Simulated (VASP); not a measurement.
MnSe under changes of volume

One of the cells (20.851 Å³/atom); the others are scaled copies at fixed shape and fractional positions:

```
CELL_PARAMETERS angstrom
0.00000 2.75240 2.75240
2.75240 0.00000 2.75240
2.75240 2.75240 0.00000
ATOMIC_POSITIONS crystal
Se 0.50000 0.50000 0.50000
Mn 0.00000 0.00000 0.00000
```

The cell is a database's computed one.

| Item | Value |
| --- | --- |
| Program | VASP 6.6.1 |
| Functional | PBEsol |
| Potentials or basis | VASP PAW PBE potentials, release 64 (Se, Mn_pv) |
| Cutoff | 520 eV |
| k mesh | 8 × 8 × 8 |
| Occupations | fermi-dirac, width 0.05 eV |
| Spin | collinear spin, ferromagnetic start |
| Starting moments | [0.0, 4.0] μB |

| volume (Å³/atom) | energy over the lowest point (meV/atom) | pressure (GPa) | moment (μB per cell) |
| --- | --- | --- | --- |
| 19.216 | 0.00 | -2.6 | 4.63 |
| 19.625 | 7.96 | -3.9 | 4.66 |
| 20.034 | ? | ? | ? |
| 20.851 | 50.54 | -6.9 | 4.72 |
| 21.260 | 69.07 | -7.5 | 4.77 |
| 21.669 | 88.96 | -8.0 | 4.81 |

What does the run at 20.034 Å³/atom give?

Energy over the lowest point 19.24 meV/atom; pressure -5.1 GPa; moment 4.67 μB per cell.

Worked out: A Birch-Murnaghan fit of order 3 (a polynomial in V^(-2/3)) to the other rows has its minimum at 18.72 Å³/atom, just outside them, with B0 = V·E''(V) = 98 GPa (rough, since the energies scatter). It gives 19.48 meV/atom at 20.034 Å³/atom, against the run's 19.24, and -dE/dV = -5.1 GPa, against -5.1. A parabola through the other rows of the moment, of slope 0.0567 μB per Å³/atom there, gives 4.67 μB, against the run's 4.67.

Energies are extrapolated to zero smearing.

Caveats: the PAW data sets were made with another functional, which shifts forces and pressure a little; a cell with one magnetic atom can't hold antiferromagnetic order, which such compounds often take.

Run times: 4 timed runs behind this (PBEsol equation of state; inputs of 2 atoms) took 26 to 28 s of wall time each, on one MPI rank of Intel Xeon 6975P-C (Granite Rapids). Launch command: `mpirun -np 1 vasp_std > vasp.out`. The hosts were shared with other jobs, which can slow a run.
